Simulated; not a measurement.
A relaxation computed with an electronic-structure code, from input to last step.

```yaml
crystal:
  lattice:
    - [4.263, 0.0, 0.0]
    - [0.0, 4.263, 0.0]
    - [0.0, 0.0, 6.179]
  atoms:
    - { symbol: Li, position: [0.0, 0.0, 0.5] }
    - { symbol: Li, position: [0.5, 0.5, 0.5] }
    - { symbol: Mn, position: [0.0, 0.0, 0.0], spin: 3.54 }
    - { symbol: Mn, position: [0.5, 0.5, 0.0], spin: 3.54 }
    - { symbol: As, position: [0.0, 0.5, 0.758] }
    - { symbol: As, position: [0.5, 0.0, 0.242] }
basis:
  ecutwfc: 420
kpoints:
  mp_grid: { grid: [8, 8, 6] }
hamiltonian:
  xc: pbe
scf:
  occupations: { method: gaussian, width: 0.1 }
output:
  forces: true
  stress: true
  eigenvalues: true
  populations: true
magnetization:
  spin_polarized: true
relax:
  adjacent_minimum: "off"
  f_tol: 0.01
  max_steps: 40
```

```bash
dft run input.yaml --threads 1 --pin off --max-ram 2560MiB --backend cpu --events-out ev --progress --plain --runs-dir out
```

Computed with DFT PBE, scalar-relativistic, plane waves, PAW.

Of 4 frames 4 are shown, positions in Å and forces in eV/Å; the SCF threshold varies from step to step.

```xyz
6
Lattice="4.2630 0.0000 0.0000 0.0000 4.2630 0.0000 0.0000 0.0000 6.1790" Properties=species:S:1:pos:R:3:forces:R:3 pbc="T T T" step=1 free_energy_over_end_meV_per_atom=7.91
Li    0.0000    0.0000    3.0895    0.0000    0.0000    0.0000
Li    2.1315    2.1315    3.0895    0.0000    0.0000    0.0000
Mn    0.0000    0.0000    0.0000    0.0000    0.0000    0.0000
Mn    2.1315    2.1315    0.0000    0.0000    0.0000    0.0000
As    0.0000    2.1315    4.6837    0.0000    0.0000    0.5210
As    2.1315    0.0000    1.4953    0.0000    0.0000   -0.5210
6
Lattice="4.2630 0.0000 0.0000 0.0000 4.2630 0.0000 0.0000 0.0000 6.1790" Properties=species:S:1:pos:R:3:forces:R:3 pbc="T T T" step=2 free_energy_over_end_meV_per_atom=0.43
Li    0.0000    0.0000    3.0895    0.0000    0.0000    0.0000
Li    2.1315    2.1315    3.0895    0.0000    0.0000    0.0000
Mn    0.0000    0.0000    0.0000    0.0000    0.0000    0.0000
Mn    2.1315    2.1315    0.0000    0.0000    0.0000    0.0000
As    0.0000    2.1315    4.7547    0.0000    0.0000    0.1160
As    2.1315    0.0000    1.4243    0.0000    0.0000   -0.1160
6
Lattice="4.2630 0.0000 0.0000 0.0000 4.2630 0.0000 0.0000 0.0000 6.1790" Properties=species:S:1:pos:R:3:forces:R:3 pbc="T T T" step=3 free_energy_over_end_meV_per_atom=0.01
Li    0.0000    0.0000    3.0895    0.0000    0.0000    0.0000
Li    2.1315    2.1315    3.0895    0.0000    0.0000    0.0000
Mn    0.0000    0.0000    0.0000    0.0000    0.0000    0.0000
Mn    2.1315    2.1315    0.0000    0.0000    0.0000    0.0000
As    0.0000    2.1315    4.7743    0.0000    0.0000    0.0141
As    2.1315    0.0000    1.4047    0.0000    0.0000   -0.0141
6
Lattice="4.2630 0.0000 0.0000 0.0000 4.2630 0.0000 0.0000 0.0000 6.1790" Properties=species:S:1:pos:R:3:forces:R:3 pbc="T T T" step=4 free_energy_over_end_meV_per_atom=0.00
Li    0.0000    0.0000    3.0895    0.0000    0.0000    0.0000
Li    2.1315    2.1315    3.0895    0.0000    0.0000    0.0000
Mn    0.0000    0.0000    0.0000    0.0000    0.0000    0.0000
Mn    2.1315    2.1315    0.0000    0.0000    0.0000    0.0000
As    0.0000    2.1315    4.7770    0.0000    0.0000    0.0002
As    2.1315    0.0000    1.4020    0.0000    0.0000   -0.0002
```

Time: 110 s on 1 thread of Intel(R) Xeon(R) Platinum 8488C (Sapphire Rapids), with other jobs on the host, peak memory 0.76 GiB.

The state reached may not be the lowest one. The program reads another magnetic order as possibly lower. Only parallel moments were tried here.